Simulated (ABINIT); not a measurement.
Crystal: LaTe.

```
CELL_PARAMETERS angstrom
0.00000 3.21800 3.21800
3.21800 0.00000 3.21800
3.21800 3.21800 0.00000
ATOMIC_POSITIONS crystal
La 0.00000 0.00000 0.00000
Te 0.50000 0.50000 0.50000
```

* Program: ABINIT 10.8.3 (patched build)
* Task: single point
* Functional: PBE
* Potentials or basis: JTH PAW PBE v2.0
* Cutoff: 544 eV
* k mesh: 7 × 7 × 7
* Occupations: fermi-dirac, width 0.05 eV
* Spin: no spin polarisation

On this cell: pressure 1.5 GPa; largest force zero by symmetry; band gap on the k mesh none (metal or under the smearing width).

The same run follows on a disturbed copy (atoms moved at random, drawn with an rms of 0.05 Å):

```
La Te
1.0
     0.00000    3.21800    3.21800
     3.21800    0.00000    3.21800
     3.21800    3.21800    0.00000
La Te
1 1
Direct
  0.99319 0.00874 0.00306
  0.48979 0.50318 0.50677
```

Question: What does the disturbed cell give?

Answer: The energy (extrapolated to zero smearing) moves by +1.1 meV/atom; pressure 1.5 GPa; largest force 0.167 eV/Å; band gap on the k mesh none (metal or under the smearing width).

Forces on the atoms (eV/Å):
```
La  -0.032  0.005 -0.164
Te   0.032 -0.005  0.164
```

Cost: of two timed runs behind this (PBE single point; inputs of 2 atoms), the shorter took 24 s of wall time and the longer 3 min, on one thread of Arm Neoverse V1. Launch command: `abinit run.abi > log 2>&1`. The hosts were shared with other jobs, which can slow a run.
